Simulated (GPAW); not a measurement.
The system is Ti3Nb.

```
Nb Ti
1.0
     4.13343    0.00000    0.00000
     0.00000    4.13343    0.00000
     0.00000    0.00000    4.13343
Nb Ti
1 3
Direct
  0.00000 0.00000 0.00000
  0.50000 0.50000 0.00000
  0.50000 0.00000 0.50000
  0.00000 0.50000 0.50000
```

The cell comes from a database or a generator and needn't be the stable form of this composition.

Base run:

- Program: GPAW 26.7.0
- Functional: LDA
- Potentials or basis: the program's PAW data sets (release 1.2.1) made for this functional
- Cutoff: 600 eV
- Basis: pw
- k mesh: 7 × 7 × 7
- Occupations: fermi-dirac, width 0.05 eV
- Spin: no spin polarisation

Its results: pressure -9.7 GPa.

Q: The run is repeated on the same cell with these changes: functional from LDA to PBEsol; potentials or basis from the program's PAW data sets (release 1.2.1) made for this functional to PAW data sets generated in the run's folder for this functional. What comes out?

A: Pressure -5.4 GPa.

Wall time of the runs with 4 atoms in the input: LDA band structure, 2.9 min; PBEsol band structure, 2.9 min. They ran on one thread of Arm Neoverse V1. The times give a sense of scale, and aren't a controlled comparison. The hosts were shared with other jobs.
